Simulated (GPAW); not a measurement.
AlNi:

```xyz
2
Lattice="1.9387 -1.9532 0.0000 1.9387 1.9532 0.0000 0.0000 0.0000 3.0994" Properties=species:S:1:pos:R:3 pbc="T T T"
Ni    1.9387    0.0000    1.5497
Al    0.0000    0.0000    0.0000
```

The cell comes from a database or a generator and needn't be the stable form of this composition.

| Item | Value |
| --- | --- |
| Program | GPAW 26.7.0 |
| Task | relaxation of cell and atoms |
| Functional | PBEsol |
| Potentials or basis | PAW data sets generated in the run's folder for this functional |
| Cutoff | 600 eV |
| Basis | pw |
| k mesh | 6 × 6 × 6 |
| Occupations | fermi-dirac, width 0.05 eV |
| Spin | collinear spin, ferromagnetic start |
| Starting moments | [1.0, 0.0] μB |

At the start: pressure 1.5 GPa; volume 11.74 Å³/atom.

Q: How do energy, volume and symmetry change on relaxing?

A: Over 9 steps the energy falls by 6.5 meV/atom and the volume is 11.83 Å³/atom (+0.8 %); space group P4/mmm (No. 123, to 0.05 Å); moment 0.00 μB per cell.

Step by step:
```
step  energy change (eV)  largest force (eV/Å)  pressure (GPa)  volume (Å³)
   1              0.0000                0.0000            1.46        23.47
   2             -0.0014                0.0000            1.04        23.53
   3             -0.0070                0.0000           -1.38        23.85
   4             -0.0086                0.0000           -1.74        23.90
   5             -0.0113                0.0000           -1.68        23.89
   6             -0.0123                0.0000           -0.88        23.78
   7             -0.0128                0.0000            0.14        23.64
   8             -0.0128                0.0000            0.14        23.64
   9             -0.0129                0.0000            0.02        23.65
```

Final structure:
```yaml
crystal:
  lattice:
    - [1.98248, -1.98246, 0.00000]
    - [1.98248, 1.98246, 0.00000]
    - [0.00000, 0.00000, 3.00894]
  atoms:
    - { symbol: Ni, position: [0.50000, 0.50000, 0.50000] }
    - { symbol: Al, position: [0.00000, 0.00000, 0.00000] }
```

Caveat: the k mesh is coarse (spacing up to 0.38 Å⁻¹), so the values aren't converged; each step starts from the last one's moments, so a moment once lost doesn't come back; the stock nickel data set gives pressures a few GPa off other programs; the real-space grid changes only in steps as the cell moves.

Run time: the PBEsol cell relaxation behind this (2 atoms in its input) took 3.1 min of wall time on one thread of Arm Neoverse V2. The host was shared with other jobs, which can slow a run.
